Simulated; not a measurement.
**Compressing MnSe: a fit and a missing row**

MnSe, Fm-3m, a = 5.382 Å. The program: PBE, PAW, 420 eV, Γ-centred 14×14×14 mesh on 2 atoms, Gaussian smearing 0.10 eV; collinear spin, largest moment 4.2 μB. Symmetry fixes shape and atoms, so the cell is only scaled; pressure is positive in compression.

| V (Å³/atom) | P (GPa) |
| --- | --- |
| 17.146 | 8.84 |
| 17.731 | ? |
| 18.315 | 3.58 |
| 18.900 | 1.48 |
| 19.485 | 0.00 |
| 20.069 | -1.30 |
| 20.654 | -2.53 |
| 21.433 | -4.00 |

Task: Take V0 = 19.485 Å³/atom, fit the third-order Birch–Murnaghan form to the other rows, and predict the missing pressure.

Result: With the Eulerian strain f = ½[(V0/V)^(2/3) − 1] and y = P/[3f(1 + 2f)^(5/2)], the form is the line y = B0 + 1.5 B0 (B0′ − 4) f. Rows (f, y): 0.04450, 53.5; 0.02107, 51.1; 0.01026, 45.7; -0.00975, 46.7; -0.01905, 48.8; -0.03077, 50.8. Means f = 0.002710, y = 49.433; Σ(Δf)² = 0.003890, ΣΔfΔy = 0.1744; the slope is their ratio. y = 49.31 + 44.84 f GPa, so B0 = 49.3 GPa and B0′ = 4 + 2 × (44.84)/(3 × 49.31) = 4.61. At V = 17.731, f = 0.03245, y = 50.77 and P = 5.78 GPa. The run gave 6.17 GPa, so the fit is 0.39 GPa too low, 3 % of the span of the series, against an rms of 0.19 GPa on the fitted rows. A fourth-order term fitted to the same rows gives P = 5.79 GPa at this row's volume (the line 5.78, the run 6.17), no gain. With a term in f² added B0′ becomes 3.97, so this figure hangs on the form.

The cell holds one magnetic atom, so it can only be ferromagnetic; an antiferromagnetic order may lie lower.

Wall time of the runs with 2 atoms in the input, where recorded: PBE single point (7 runs), 14 to 18 s each; PBE cell relaxation, 50 s. They ran on one thread of Arm Neoverse V1. Launch command: `dft run input.yaml --threads 1 --pin off --max-ram 2560MiB --backend cpu --events-out ev --progress --plain --runs-dir out`. This isn't a like-for-like benchmark. The hosts were shared, and the program was a development build.
